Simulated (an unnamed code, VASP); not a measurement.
Two plane-wave programs on Ti2O

```
Ti O
1.0
     2.95408    0.00000    0.00000
    -1.47704    2.55831    0.00000
     0.00000    0.00000    4.82234
Ti O
2 1
Cartesian
  0.0000 1.7055 3.5206
  1.4770 0.8528 1.3018
  0.0000 0.0000 0.0000
```

The cell comes from a database or a generator and needn't be the stable form of this composition.

Alike in both runs: task single point; functional PBE; k mesh 6 × 6 × 4; occupations gaussian, width 0.1 eV; no spin polarisation.

|  | VASP | unnamed code |
| --- | --- | --- |
| version | VASP 6.6.1 | unnamed code |
| potentials or method | VASP PAW PBE potentials, release 64 (Ti_sv, O) | scalar-relativistic, plane waves, PAW |
| plane-wave cutoff (eV) | 520 | 420 |
| valence electrons in the cell | 30 | 30 |

VASP gave:

| Property | Result |
| --- | --- |
| gap on the k mesh at the Fermi level (eV) | none |
| pressure (GPa) | 2.5 |
| largest component of the traceless stress (GPa) | 1.50 |
| rms of the force components (eV/Å) | 0.085 |

Q: What did the unnamed code give for the same quantities?

A: gap on the k mesh at the Fermi level (eV): none; pressure (GPa): 2.2; largest component of the traceless stress (GPa): 1.51; rms of the force components (eV/Å): 0.104.

Atom by atom the forces differ by 0.019 eV/Å (rms over components). A gap of «none» marks a metal or a gap that the smearing closes. The unnamed code warned: «structure_snapped_to_symmetry».

Caveats: the k mesh is coarse (spacing up to 0.41 Å⁻¹), so the values aren't converged; semilocal functionals often make such compounds metallic where correlation or magnetic order opens a gap, which also shifts bond lengths.
